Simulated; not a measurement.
## NbIr₃: levels along high-symmetry lines

```
Nb Ir
1.0
     3.89000    0.00000    0.00000
     0.00000    3.89000    0.00000
     0.00000    0.00000    3.89000
Nb Ir
1 3
Direct
  0.00000 0.00000 0.00000
  0.00000 0.50000 0.50000
  0.50000 0.00000 0.50000
  0.50000 0.50000 0.00000
```

Atom numbers follow the list: Nb1, Ir2, Ir3, Ir4.

The geometry is COD entry 1538111, unchecked; take it as a test cell.

No spin–orbit coupling, which matters for the heavy atoms here.

Method: DFT, LDA, all-electron LAPW, scalar-relativistic.

Sampling and basis: a Γ-centred 9×9×9 k mesh, Fermi–Dirac smearing of 0.03 eV, basis error target 1 meV/atom, no spin polarisation.

Points in fractions of the reciprocal vectors of this cell: Γ (0, 0, 0), X (0, 0.5, 0), M (0.5, 0.5, 0), R (0.5, 0.5, 0.5). The path runs Γ–X–M–Γ–R–X–R–M. Energies are in eV from the Fermi level; (×n) counts levels within 4 meV of each other, which need not be degenerate by symmetry.

(1) List the levels at Γ between -8 and 6 eV.

(2) List the levels at M between -8 and 6 eV.

(3) List the levels at R between -8 and 6 eV.

(4) What is the band gap?

## Answers

(1) -7.10 (×2), -6.85, -6.46 (×3), -2.95 (×3), -0.42 (×2), 1.04, 1.66 (×3), 2.53 (×3), 3.04 (×2), 4.20 (×3).

(2) -5.63 (×2), -5.37, -4.55, -4.52, -4.02, -3.97 (×2), -3.89 (×2), -3.70, -2.71, -2.14, -2.01 (×2), -1.15, -1.05, 0.86, 0.95 (×2), 3.10 (×2), 5.42, 5.46.

(3) -7.32 (×3), -6.41, -3.60 (×3), -2.99 (×3), -2.51 (×2), -0.43, 0.37 (×3), 1.09 (×3), 2.80 (×3), 3.24 (×2).

(4) none: bands cross the Fermi level, a metal.

Time and hardware: the run behind this (4 atoms in its input) took 2.8 min (wall time) on one thread of Arm Neoverse V2, with a peak memory of 0.71 GiB. The command was `dft run input.yaml --threads 1 --pin off --max-ram 4096MiB --backend cpu --events-out ev --progress --plain --runs-dir out`. The host was shared, and the program was a development build.
